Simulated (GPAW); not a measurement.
Runs of GPAW 26.7.0 on BaS. Symmetry: Fm-3m, No. 225, cubic system. Conventional cell: a = 6.388 Å, b = 6.388 Å, c = 6.388 Å, α = 90.00°, β = 90.00°, γ = 90.00°. Ba (site symmetry m-3m) is surrounded by 6 S at 3.19 Å. S (site symmetry m-3m) is surrounded by 6 Ba at 3.19 Å. 

```csv
task,level,potentials or basis,cell,smearing,eigensolver,optimizer,fmax,max steps,convergence,gap on the mesh (eV),pressure (GPa),relaxed volume (Å³/atom)
single point,RPBE,"the program's PAW data sets (release 1.2.1) made for this functional, pw",as given,gaussian 0.05 eV,-,-,-,-,-,2.34,2.8,-
relaxation of cell and atoms,BLYP+D4,"PAW data sets generated in the run's folder for this functional, pw",relaxed,fermi-dirac 0.05 eV,davidson,BFGS,0.05 eV/Å,100,density=1e-05 forces=0.0001,2.31,0.0,(b)
single point,PBE,"GPAW PAW data sets (gpaw-data 1.2.1), pw",as given,gaussian 0.03 eV,-,-,-,-,-,2.19,1.2,-
relaxation of cell and atoms,RPBE+D4,"the program's PAW data sets (release 1.2.1) made for this functional, pw",relaxed,fermi-dirac 0.05 eV,-,LBFGS,0.02 eV/Å,100,density=1e-05 forces=0.0001,2.37,0.0,33.23
relaxation of cell and atoms,revPBE+D4,"the program's PAW data sets (release 1.2.1) made for this functional, pw",relaxed to 20 GPa,fermi-dirac 0.05 eV,-,LBFGS,0.02 eV/Å,100,density=1e-05 forces=0.0001,1.59,20.0,-
relaxation of cell and atoms,BLYP+D3(BJ),"PAW data sets generated in the run's folder for this functional, pw",relaxed,fermi-dirac 0.05 eV,davidson,FIRE,0.02 eV/Å,40,density=1e-05 forces=0.0001,2.28,0.1,(a)
relaxation of cell and atoms,revPBE+D3(BJ),"the program's PAW data sets (release 1.2.1) made for this functional, pw",relaxed,fermi-dirac 0.05 eV,-,BFGS,0.01 eV/Å,60,density=1e-05 forces=0.0001,2.29,0.0,32.45
single point,PBE,"GPAW PAW data sets (gpaw-data 1.2.1), pw",as given,gaussian 0.029 eV,-,-,-,-,-,2.19,1.2,-
single point,PBE,"GPAW PAW data sets (gpaw-data 1.2.1), pw",as given,gaussian 0.05 eV,-,-,-,-,-,2.19,1.2,-
```

Alike in all rows: no spin polarisation; k mesh 7 × 7 × 7; cutoff (eV) 600.

**Question.** Fill in the values left out.

**Answer.** (a) 32.62; (b) 33.44.

Caveats: spin-orbit coupling is left out, which moves the levels of the heavy elements; an odd mesh through Γ misses points on the zone boundary, where band edges often lie; the real-space grid changes only in steps as the cell moves (some runs); the volume moved by over 15 % at a fixed basis, so the end points are rough (some runs).

A k mesh can miss the band edges, and the runs leave out spin-orbit coupling on Ba.

Wall time of the runs with 2 atoms in the input: PBE single point (3 runs), 15 to 16 s each; RPBE single point, 16 s; BLYP+D3(BJ) cell relaxation, 39 s; revPBE+D3(BJ) cell relaxation, 41 s; BLYP+D4 cell relaxation, 78 s; RPBE+D4 cell relaxation, 82 s; revPBE+D4 cell relaxation, 1.7 min. They ran on one thread of Arm Neoverse V1. The times give a sense of scale, and aren't a controlled comparison. The hosts were shared, so the times are rough.
